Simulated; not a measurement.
Single sheet of CaHCl:

```yaml
crystal:
  lattice:
    - [3.66830, 0.00000, 0.00000]
    - [0.00000, 3.66830, 0.00000]
    - [0.00000, 0.00000, 35.44187]
  periodic: [true, true, false]
  atoms:
    - { symbol: Cl, position: [0.00000, 0.50000, 0.42834] }
    - { symbol: Ca, position: [0.50000, 0.00000, 0.46244] }
    - { symbol: H, position: [0.00000, 0.00000, 0.50000] }
    - { symbol: H, position: [0.50000, 0.50000, 0.50000] }
    - { symbol: Ca, position: [0.00000, 0.50000, 0.53756] }
    - { symbol: Cl, position: [0.50000, 0.00000, 0.57166] }
```

Computed with DFT PBE+D3(BJ), scalar-relativistic, plane waves, PAW. Plane waves to 420 eV, a k mesh through Γ of 6×6×1 on the computed 12-atom cell and Gaussian smearing (0.02 eV); no spin polarisation. The sheet is isolated along c (Coulomb cut-off).

Two copies are stacked at this cell; shifts count in fractions of a and b, turns are about the origin, and heights relax. Binding counts from two free sheets, negative where bound; one atom of each layer keeps its place in the plane.

Question: What binding, spacing and gap does each stacking have?

Answer:
```csv
stacking,binding (meV/Å²),centre to centre (Å),between outer atoms (Å),gap (mesh and path)
"Upper layer shifted by (0, 0)",-24.8,7.21,2.26,3.82 eV
"Upper layer shifted by (0.5, 0.5)",-9.2,8.71,3.65,3.94 eV
"Upper layer shifted by (0.5, 0)",-12.8,8.22,3.18,3.95 eV
```

Wall times, where recorded: PBE+D3(BJ) cell relaxation (2 runs, 6 atoms), 22 to 38 s each on 1 to 2 threads; PBE+D3(BJ) relaxation (3 runs, 12 atoms), 2.8 to 3.7 min each on 2 threads. They ran on Intel Xeon Platinum 8488C (Sapphire Rapids), where recorded. Each time covers all that its run computed. Some hosts were shared, so the times are rough. The program was a development build.
